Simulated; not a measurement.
Runs of the program on TiNi. It takes space group Pm-3m (No. 221, cubic). Conventional cell: a = 2.988 Å, b = 2.988 Å, c = 2.988 Å, α = 90.00°, β = 90.00°, γ = 90.00°. Around Ni (site symmetry m-3m) lie 8 Ti at 2.59 Å. Ti (site symmetry m-3m) has 8 Ni at 2.59 Å as nearest neighbours. The cell comes from a database or a generator and needn't be the stable form of this composition.

```tsv
level	cutoff (eV)	gap on the mesh (eV)	pressure (GPa)	moment (μB)	relaxed volume (Å³/atom)
RPBE	420	none	0.0	0.00	(b)
LDA	420	none	0.0	0.00	12.67
BLYP	420	none	0.0	0.00	14.12
revPBE	420	none	0.0	0.00	13.91
r2SCAN	500	none	0.0	0.56	13.37
PBEsol	420	none	0.0	0.00	(a)
```

Alike in all rows: task relaxation of cell and atoms; potentials or basis built-in PAW; spin collinear, ferromagnetic start; cell relaxed; k mesh 9 × 9 × 9; smearing fermi-dirac 0.05 eV.

**Question.** Estimate the missing entries.

**Answer.** (a) 13.10; (b) 14.01.

Caveats: the plane-wave basis is chosen anew once the cell has moved, so the energies of steps on either side of that aren't comparable; the PAW data sets come from PBE, with cores solved anew for the run's functional, which leaves a small shift of forces and pressure; the starting moments weren't kept (some runs); the magnetic or orbital state may not be the lowest (some runs).

A gap of «none» marks a metal or a gap under the smearing width.

Runs at the PBE level aren't shown here.

Wall time of the runs with 2 atoms in the input: PBEsol cell relaxation, 6.5 s; LDA cell relaxation, 6.5 s; revPBE cell relaxation, 9.4 s; RPBE cell relaxation, 9.8 s; BLYP cell relaxation, 13 s; r2SCAN cell relaxation, 18 s. They ran on 2 threads of Arm Neoverse V1. This isn't a like-for-like benchmark. The hosts were shared with other jobs. The program was a development build.
